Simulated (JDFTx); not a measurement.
# GaP (P6_3mc) in JDFTx: a series of runs

Aim: see how the results for GaP move with the level of theory and the settings. Levels: RPBE, BLYP, LDA. Tasks: relaxation of cell and atoms, single point.

Everything below comes from runs of JDFTx 1.7.0 (patched build). Logs are shortened: lines on timing, memory, paths and dates and some standing lists are left out, and cuts for length are marked. The log counts tension as positive stress, the text compression.

**1. The crystal as given**

The structure is hexagonal, space group P6_3mc (No. 186). The conventional cell has a = 3.842 Å, b = 3.842 Å, c = 6.333 Å, α = 90.00°, β = 90.00°, γ = 120.00°. Around Ga (site symmetry 3m) lie 4 P at 2.36 to 2.37 Å. Around P (site symmetry 3m) lie 4 Ga at 2.36 to 2.37 Å.

Measurements of this composition are mostly on another form, of space group No. 216.

**2. Relaxation of cell and atoms, RPBE**

File GaP.in:

```
lattice \
    7.2597965397    -3.6298982698     0.0000000000 \
    0.0000000000     6.2871682298     0.0000000000 \
    0.0000000000     0.0000000000    11.9675084254
coords-type Cartesian
ion Ga    -0.0000000004     4.1914454867     0.0006521095 1
ion Ga     3.6298982702     2.0957227430     5.9844063222 1
ion P     -0.0000000004     4.1914454867     4.4751960416 1
ion P      3.6298982702     2.0957227430    10.4589502542 1

ion-species pseudo/Ga.upf
ion-species pseudo/P.upf
elec-cutoff 40 320
elec-ex-corr gga-x-rpbe gga-c-pbe
kpoint-folding 6 6 3
elec-smearing Fermi 0.0018374661
elec-n-bands 25
electronic-SCF nIterations 100 energyDiffThreshold 1e-09
electronic-minimize nIterations 30 energyDiffThreshold 1e-7
forces-output-coords Cartesian
lattice-minimize nIterations 40 energyDiffThreshold 1e-6

dump-name run.$VAR
dump End Ecomponents EigStats BandEigs Kpoints Forces Stress ElecDensity Dtot KEdensity
```

Potentials or basis: PseudoDojo-SR-PBE-0.5-standard with smoothed tails.

Started as:

```
jdftx -c 1 -i GaP.in -o GaP.out
```

The program printed:

```text
*************** JDFTx 1.7.0 (patched build) ***************

Input parsed successfully to the following command list (including defaults):
[... the input with its defaults ...]

---------- Setting up symmetries ----------

Found 24 point-group symmetries of the bravais lattice
Found 12 space-group symmetries with basis
Applied RMS atom displacement 4.41745e-10 bohrs to make symmetries exact.

---------- Initializing the Grid ----------
R =
[       7.2598      -3.6299            0  ]
[            0      6.28717            0  ]
[            0            0      11.9675  ]
unit cell volume = 546.24
G =
[   0.865477   0.499683         -0  ]
[          0   0.999366          0  ]
[          0         -0    0.52502  ]
Minimum fftbox size, Smin = [  60  60  100  ]
Chosen fftbox size, S = [  60  60  100  ]

---------- Initializing tighter grid for wavefunction operations ----------
R =
[       7.2598      -3.6299            0  ]
[            0      6.28717            0  ]
[            0            0      11.9675  ]
unit cell volume = 546.24
G =
[   0.865477   0.499683         -0  ]
[          0   0.999366          0  ]
[          0         -0    0.52502  ]
Minimum fftbox size, Smin = [  44  44  72  ]
Chosen fftbox size, S = [  48  48  72  ]

---------- Exchange Correlation functional ----------
Initialized LibXC exchange functional 'Hammer, Hansen, and Norskov'
Initialized LibXC correlation functional 'Perdew, Burke & Ernzerhof'

---------- Setting up pseudopotentials ----------
Width of ionic core gaussian charges (only for fluid interactions / plotting) set to 0

Reading pseudopotential file 'pseudo/Ga.upf':
  'Ga' pseudopotential, 'PBE' functional
  Generated using ONCVPSP code by D. R. Hamann
  13 valence electrons, 3 orbitals, 6 projectors, 1001 radial grid points, with lMax = 2
    3D    l: 2   occupation: 10.0   eigenvalue: -0.703915
    4S    l: 0   occupation:  2.0   eigenvalue: -0.328859
    4P    l: 1   occupation:  1.0   eigenvalue: -0.094784
  Core radius for overlap checks: 1.84 bohrs.

Reading pseudopotential file 'pseudo/P.upf':
  'P' pseudopotential, 'PBE' functional
  Generated using ONCVPSP code by D. R. Hamann
  5 valence electrons, 2 orbitals, 6 projectors, 1001 radial grid points, with lMax = 2
    3S    l: 0   occupation:  2.0   eigenvalue: -0.513364
    3P    l: 1   occupation:  3.0   eigenvalue: -0.202372
  Core radius for overlap checks: 1.66 bohrs.

Initialized 2 species with 4 total atoms.

Folded 1 k-points by 6x6x3 to 108 k-points.

---------- Setting up k-points, bands, fillings ----------
Adding inversion symmetry to k-mesh for non-inversion-symmetric unit cell.
Reduced to 14 k-points under symmetry.
Computing the number of bands and number of electrons
Calculating initial fillings.
nElectrons:  36.000000   nBands: 25   nStates: 14

----- Setting up reduced wavefunction bases (one per k-point) -----
average nbasis = 6597.954 , ideal nbasis = 6600.354

---------- Setting up ewald sum ----------
Optimum gaussian width for ewald sums = 2.588379 bohr.
Real space sum over 1089 unit cells with max indices [  5  5  4  ]
Reciprocal space sum over 2873 terms with max indices [  6  6  8  ]

---------- Allocating electronic variables ----------
Initializing wave functions:  linear combination of atomic orbitals
Ga pseudo-atom occupations:   s ( 2 )  p ( 1 )  d ( 10 )
P pseudo-atom occupations:   s ( 2 )  p ( 3 )
	FillingsUpdate:  mu: +0.341197120  nElectrons: 36.000000
LCAOMinimize: Iter:   0  F: -147.3854470581610769  |grad|_K:  2.753e-03  alpha:  1.000e+00
	FillingsUpdate:  mu: +0.327658084  nElectrons: 36.000000
LCAOMinimize: Iter:   1  F: -147.4058655102954560  |grad|_K:  5.813e-05  alpha:  5.096e-01  linmin: -2.190e-01  cgtest:  7.585e-01
LCAOMinimize: Encountered beta<0, resetting CG.
[... 5 lines of inner loops ...]
LCAOMinimize: Iter:   4  F: -147.4058776776347202  |grad|_K:  1.154e-07  alpha:  9.091e-01  linmin: -1.560e-04  cgtest: -1.066e-02
	FillingsUpdate:  mu: +0.327559685  nElectrons: 36.000000
LCAOMinimize: Iter:   5  F: -147.4058776776824118  |grad|_K:  2.625e-08  alpha:  7.023e-01  linmin: -3.741e-03  cgtest:  2.106e-02
LCAOMinimize: Converged (|Delta F|<1.000000e-06 for 2 iters).

--------- Lattice Minimization ---------

-------- Electronic minimization -----------
Will mix electronic density at each iteration.
	FillingsUpdate:  mu: +0.327559685  nElectrons: 36.000000
	FillingsUpdate:  mu: +0.307729228  nElectrons: 36.000000
SCF: Cycle:  0   F: -147.503187952047398   dF: -9.731e-02   |Residual|: 7.292e-02   |deigs|: 3.963e-02
	FillingsUpdate:  mu: +0.308321266  nElectrons: 36.000000
SCF: Cycle:  1   F: -147.506439733823953   dF: -3.252e-03   |Residual|: 4.341e-02   |deigs|: 8.119e-03
	FillingsUpdate:  mu: +0.312608179  nElectrons: 36.000000
SCF: Cycle:  2   F: -147.506969427775090   dF: -5.297e-04   |Residual|: 7.281e-03   |deigs|: 9.086e-03
	FillingsUpdate:  mu: +0.312805428  nElectrons: 36.000000
SCF: Cycle:  3   F: -147.507027748106481   dF: -5.832e-05   |Residual|: 3.882e-03   |deigs|: 1.346e-03
	FillingsUpdate:  mu: +0.313692471  nElectrons: 36.000000
SCF: Cycle:  4   F: -147.507048226525484   dF: -2.048e-05   |Residual|: 1.631e-03   |deigs|: 7.082e-04
	FillingsUpdate:  mu: +0.313636174  nElectrons: 36.000000
SCF: Cycle:  5   F: -147.507050264618670   dF: -2.038e-06   |Residual|: 9.025e-04   |deigs|: 1.486e-04
	FillingsUpdate:  mu: +0.313740768  nElectrons: 36.000000
SCF: Cycle:  6   F: -147.507052317643371   dF: -2.053e-06   |Residual|: 2.136e-04   |deigs|: 2.299e-04
	FillingsUpdate:  mu: +0.313752584  nElectrons: 36.000000
SCF: Cycle:  7   F: -147.507052477131737   dF: -1.595e-07   |Residual|: 1.230e-04   |deigs|: 1.014e-04
	FillingsUpdate:  mu: +0.313762037  nElectrons: 36.000000
SCF: Cycle:  8   F: -147.507052553592530   dF: -7.646e-08   |Residual|: 4.901e-05   |deigs|: 6.464e-05
	FillingsUpdate:  mu: +0.313763646  nElectrons: 36.000000
SCF: Cycle:  9   F: -147.507052575286309   dF: -2.169e-08   |Residual|: 1.744e-05   |deigs|: 5.065e-05
	FillingsUpdate:  mu: +0.313762753  nElectrons: 36.000000
SCF: Cycle: 10   F: -147.507052585137700   dF: -9.851e-09   |Residual|: 1.180e-05   |deigs|: 7.528e-05
	FillingsUpdate:  mu: +0.313762007  nElectrons: 36.000000
SCF: Cycle: 11   F: -147.507052588756409   dF: -3.619e-09   |Residual|: 8.766e-06   |deigs|: 3.938e-05
	FillingsUpdate:  mu: +0.313762006  nElectrons: 36.000000
SCF: Cycle: 12   F: -147.507052590507186   dF: -1.751e-09   |Residual|: 2.719e-06   |deigs|: 4.210e-05
[... 36 lines left out ...]
# Energy components:
   Eewald =      -96.3911332702946595
       EH =       52.4211718707757441
     Eloc =     -133.0392311180272600
      Enl =      -74.7073429503328867
      Exc =      -46.2109642401976188
 Exc_core =       19.4812155832046159
       KE =      130.9392315339916308
-------------------------------------
     Etot =     -147.5070525908803916
       TS =        0.0000000006750008
-------------------------------------
        F =     -147.5070525915553787

LatticeMinimize: Iter:   0  F: -147.507052591555379  |grad|_K:  1.866e-02

#--- Lowdin population analysis ---
# oxidation-state Ga +0.169 +0.169
# oxidation-state P -0.122 -0.122

-------- Electronic minimization -----------
Will mix electronic density at each iteration.
	FillingsUpdate:  mu: +0.313761760  nElectrons: 36.000000
	FillingsUpdate:  mu: +0.311632728  nElectrons: 36.000000
SCF: Cycle:  0   F: -147.507387154039861   dF: -3.817e-05   |Residual|: 7.852e-04   |deigs|: 1.606e-04
	FillingsUpdate:  mu: +0.311670058  nElectrons: 36.000000
SCF: Cycle:  1   F: -147.507387518497922   dF: -3.645e-07   |Residual|: 3.399e-04   |deigs|: 1.750e-04
	FillingsUpdate:  mu: +0.311705305  nElectrons: 36.000000
SCF: Cycle:  2   F: -147.507387645932027   dF: -1.274e-07   |Residual|: 1.612e-04   |deigs|: 1.288e-04
	FillingsUpdate:  mu: +0.311705837  nElectrons: 36.000000
SCF: Cycle:  3   F: -147.507387663097404   dF: -1.717e-08   |Residual|: 1.151e-04   |deigs|: 3.015e-05
	FillingsUpdate:  mu: +0.311714200  nElectrons: 36.000000
SCF: Cycle:  4   F: -147.507387665007315   dF: -1.910e-09   |Residual|: 9.273e-05   |deigs|: 3.244e-05
	FillingsUpdate:  mu: +0.311717502  nElectrons: 36.000000
SCF: Cycle:  5   F: -147.507387667967464   dF: -2.960e-09   |Residual|: 3.556e-05   |deigs|: 3.030e-05
	FillingsUpdate:  mu: +0.311718007  nElectrons: 36.000000
SCF: Cycle:  6   F: -147.507387668992465   dF: -1.025e-09   |Residual|: 1.412e-05   |deigs|: 2.646e-05
	FillingsUpdate:  mu: +0.311718751  nElectrons: 36.000000
SCF: Cycle:  7   F: -147.507387669278756   dF: -2.863e-10   |Residual|: 4.171e-06   |deigs|: 2.251e-05
	FillingsUpdate:  mu: +0.311719054  nElectrons: 36.000000
SCF: Cycle:  8   F: -147.507387669326761   dF: -4.800e-11   |Residual|: 4.164e-06   |deigs|: 2.178e-05
SCF: Converged (|Delta E|<1.000000e-09 for 2 iters).

Setting wave functions to eigenvectors of Hamiltonian
LatticeMinimize: 	Wolfe criterion not satisfied: alpha: 1  (E-E0)/|gdotd0|: -0.962499  gdotd/gdotd0: 0.926799 (taking cubic step)

-------- Electronic minimization -----------
Will mix electronic density at each iteration.
	FillingsUpdate:  mu: +0.311719054  nElectrons: 36.000000
	FillingsUpdate:  mu: +0.307464362  nElectrons: 36.000000
SCF: Cycle:  0   F: -147.507979458077443   dF: -1.511e-04   |Residual|: 1.562e-03   |deigs|: 8.645e-05
	FillingsUpdate:  mu: +0.307537574  nElectrons: 36.000000
SCF: Cycle:  1   F: -147.507980718246046   dF: -1.260e-06   |Residual|: 6.811e-04   |deigs|: 3.067e-04
	FillingsUpdate:  mu: +0.307609531  nElectrons: 36.000000
SCF: Cycle:  2   F: -147.507981220150299   dF: -5.019e-07   |Residual|: 3.264e-04   |deigs|: 2.485e-04
	FillingsUpdate:  mu: +0.307610498  nElectrons: 36.000000
SCF: Cycle:  3   F: -147.507981288497888   dF: -6.835e-08   |Residual|: 2.147e-04   |deigs|: 3.474e-05
	FillingsUpdate:  mu: +0.307628652  nElectrons: 36.000000
SCF: Cycle:  4   F: -147.507981293821956   dF: -5.324e-09   |Residual|: 2.037e-04   |deigs|: 4.803e-05
	FillingsUpdate:  mu: +0.307634191  nElectrons: 36.000000
SCF: Cycle:  5   F: -147.507981307470629   dF: -1.365e-08   |Residual|: 6.556e-05   |deigs|: 4.164e-05
	FillingsUpdate:  mu: +0.307635080  nElectrons: 36.000000
SCF: Cycle:  6   F: -147.507981311660501   dF: -4.190e-09   |Residual|: 3.561e-05   |deigs|: 1.606e-05
	FillingsUpdate:  mu: +0.307636682  nElectrons: 36.000000
SCF: Cycle:  7   F: -147.507981312895822   dF: -1.235e-09   |Residual|: 1.453e-05   |deigs|: 7.252e-06
	FillingsUpdate:  mu: +0.307637542  nElectrons: 36.000000
SCF: Cycle:  8   F: -147.507981313128283   dF: -2.325e-10   |Residual|: 5.979e-06   |deigs|: 6.336e-06
	FillingsUpdate:  mu: +0.307637337  nElectrons: 36.000000
SCF: Cycle:  9   F: -147.507981313211701   dF: -8.342e-11   |Residual|: 2.051e-06   |deigs|: 6.498e-06
SCF: Converged (|Delta E|<1.000000e-09 for 2 iters).
[... 199 lines left out ...]
#--- Lowdin population analysis ---
# oxidation-state Ga +0.176 +0.176
# oxidation-state P -0.130 -0.130

-------- Electronic minimization -----------
Will mix electronic density at each iteration.
	FillingsUpdate:  mu: +0.284158133  nElectrons: 36.000000
	FillingsUpdate:  mu: +0.283989503  nElectrons: 36.000000
SCF: Cycle:  0   F: -147.509516204258347   dF: -4.962e-06   |Residual|: 5.477e-04   |deigs|: 2.052e-06
	FillingsUpdate:  mu: +0.283968934  nElectrons: 36.000000
SCF: Cycle:  1   F: -147.509516886338844   dF: -6.821e-07   |Residual|: 2.657e-04   |deigs|: 1.835e-05
	FillingsUpdate:  mu: +0.283955008  nElectrons: 36.000000
[... 5 further cycles ...]
SCF: Cycle:  7   F: -147.509517095185743   dF: -4.481e-10   |Residual|: 1.290e-06   |deigs|: 4.152e-07
	FillingsUpdate:  mu: +0.283956189  nElectrons: 36.000000
SCF: Cycle:  8   F: -147.509517095395012   dF: -2.093e-10   |Residual|: 4.103e-07   |deigs|: 7.703e-07
SCF: Converged (|Delta E|<1.000000e-09 for 2 iters).

Setting wave functions to eigenvectors of Hamiltonian
# Lattice vectors:
R =
[      7.40395     -3.70197            0  ]
[  1.16203e-12      6.41201            0  ]
[            0            0      12.1873  ]
unit cell volume = 578.58

# Strain tensor in Cartesian coordinates:
[    0.0198561  1.60116e-13            0  ]
[  1.60063e-13    0.0198561            0  ]
[            0            0    0.0183616  ]

# Stress tensor in Cartesian coordinates [Eh/a0^3]:
[  1.33826e-06            0            0  ]
[            0  1.33826e-06            0  ]
[            0            0  5.04729e-07  ]
[... 29 lines left out ...]
#--- Lowdin population analysis ---
# oxidation-state Ga +0.176 +0.176
# oxidation-state P -0.130 -0.130

-------- Electronic minimization -----------
Will mix electronic density at each iteration.
	FillingsUpdate:  mu: +0.283956189  nElectrons: 36.000000
	FillingsUpdate:  mu: +0.284001621  nElectrons: 36.000000
SCF: Cycle:  0   F: -147.509517541087547   dF: -5.189e-07   |Residual|: 1.710e-04   |deigs|: 6.218e-07
	FillingsUpdate:  mu: +0.284007688  nElectrons: 36.000000
SCF: Cycle:  1   F: -147.509517609682433   dF: -6.859e-08   |Residual|: 8.062e-05   |deigs|: 6.698e-06
	FillingsUpdate:  mu: +0.284011521  nElectrons: 36.000000
[... 2 further cycles ...]
SCF: Cycle:  4   F: -147.509517629753844   dF: -9.342e-10   |Residual|: 5.044e-06   |deigs|: 5.506e-07
	FillingsUpdate:  mu: +0.284011087  nElectrons: 36.000000
SCF: Cycle:  5   F: -147.509517630066597   dF: -3.128e-10   |Residual|: 1.227e-06   |deigs|: 3.071e-07
SCF: Converged (|Delta E|<1.000000e-09 for 2 iters).

Setting wave functions to eigenvectors of Hamiltonian
# Lattice vectors:
R =
[       7.4033     -3.70165            0  ]
[  1.15655e-12      6.41144            0  ]
[            0            0      12.1869  ]
unit cell volume = 578.462

# Strain tensor in Cartesian coordinates:
[    0.0197666  1.59436e-13            0  ]
[  1.59309e-13    0.0197666            0  ]
[            0            0    0.0183338  ]

# Stress tensor in Cartesian coordinates [Eh/a0^3]:
[  3.09422e-07            0            0  ]
[            0  3.09422e-07            0  ]
[            0            0  9.37795e-07  ]
[... 13 lines left out ...]
# Energy components:
   Eewald =      -94.5657004495666627
       EH =       53.4313367398201819
     Eloc =     -135.7905191933541857
      Enl =      -74.7850313698629350
      Exc =      -46.1581106791822577
 Exc_core =       19.4812151169664212
       KE =      130.8772922075462759
-------------------------------------
     Etot =     -147.5095176276331301
       TS =        0.0000000024334627
-------------------------------------
        F =     -147.5095176300665969

LatticeMinimize: Iter:   5  F: -147.509517630066597  |grad|_K:  1.299e-04  alpha:  1.000e+00  linmin: -2.228e-01
LatticeMinimize: Converged (|Delta F|<1.000000e-06 for 2 iters).

#--- Lowdin population analysis ---
# oxidation-state Ga +0.176 +0.176
# oxidation-state P -0.130 -0.130

Dumping 'run.eigStats' ...
	eMin: -0.281012 at state 6 ( [ +0.000000 +0.500000 +0.000000 ] spin 0 )
	HOMO: +0.258956 at state 0 ( [ +0.000000 +0.000000 +0.000000 ] spin 0 )
	mu  : +0.284011
	LUMO: +0.307819 at state 0 ( [ +0.000000 +0.000000 +0.000000 ] spin 0 )
	eMax: +0.558932 at state 7 ( [ +0.000000 +0.500000 +0.333333 ] spin 0 )
	HOMO-LUMO gap: +0.048863
	Optical gap  : +0.048863 at state 0 ( [ +0.000000 +0.000000 +0.000000 ] spin 0 )
Done!
[note: mu as printed may lie anywhere between the filled and the empty levels]
```

Wall time 7.1 min (1 thread of Intel Xeon Platinum 8375C at 2.90GHz (Ice Lake), shared host); peak memory 0.23 GiB.

Results:

```yaml
Free_energy: -4013.9385 eV
Relaxed_volume: 21.43 Å³/atom
Relaxed_cell: a = 3.918 Å, b = 3.918 Å, c = 6.449 Å, α = 90.00°, β = 90.00°, γ = 120.00°
Space_group_after_relaxing_to_0.05_Å: P6_3mc (No. 186)
Energy_gained_by_relaxing: 16.8 meV/atom
Ionic_steps: 6
Pressure_after_relaxing: 0.0 GPa
Band_gap_on_the_k_mesh: 1.33 eV, direct
Loewdin_charges: Ga +0.18; P -0.13 e
```

Forces in eV/Å, atoms in the order of the input:
```
Ga   0.000  0.000 -0.003
Ga   0.000  0.000 -0.003
P    0.000  0.000  0.003
P    0.000  0.000  0.003
```

Step by step:
| step | energy change (eV) | largest force (eV/Å) | pressure (GPa) | volume (Å³) |
| --- | --- | --- | --- | --- |
| 1 | 0.0000 | 0.0079 | 4.74 | 80.94 |
| 2 | -0.0253 | 0.0019 | 3.66 | 81.91 |
| 3 | -0.0667 | 0.0111 | 0.29 | 85.36 |
| 4 | -0.0670 | 0.0143 | 0.01 | 85.69 |
| 5 | -0.0671 | 0.0114 | -0.03 | 85.74 |
| 6 | -0.0671 | 0.0028 | -0.02 | 85.72 |

Final structure:
```
Ga P
1.0
     3.91766    0.00000    0.00000
    -1.95883    3.39279    0.00000
     0.00000    0.00000    6.44903
Ga P
2 2
Direct
  0.33333 0.66667 0.99990
  0.66667 0.33333 0.49990
  0.33333 0.66667 0.37410
  0.66667 0.33333 0.87410
```

Levels at points of the mesh, in eV from the valence-band top:
| k point | band 15 | band 16 | band 17 | band 18 | band 19 | band 20 | band 21 | band 22 |
| --- | --- | --- | --- | --- | --- | --- | --- | --- |
| (0.00, 0.00, 0.00) | -1.14 | -0.15 | 0.00 | 0.00 | 1.33 | 1.52 | 3.75 | 3.75 |
| (0.00, 0.50, 0.00) | -3.86 | -2.52 | -2.22 | -1.10 | 1.71 | 2.81 | 3.92 | 4.71 |

Caveat: the potentials were made for another functional, which shifts forces and pressure; an odd mesh through Γ misses points on the zone boundary, where band edges often lie.

(Part 1 of 2 ends here.)
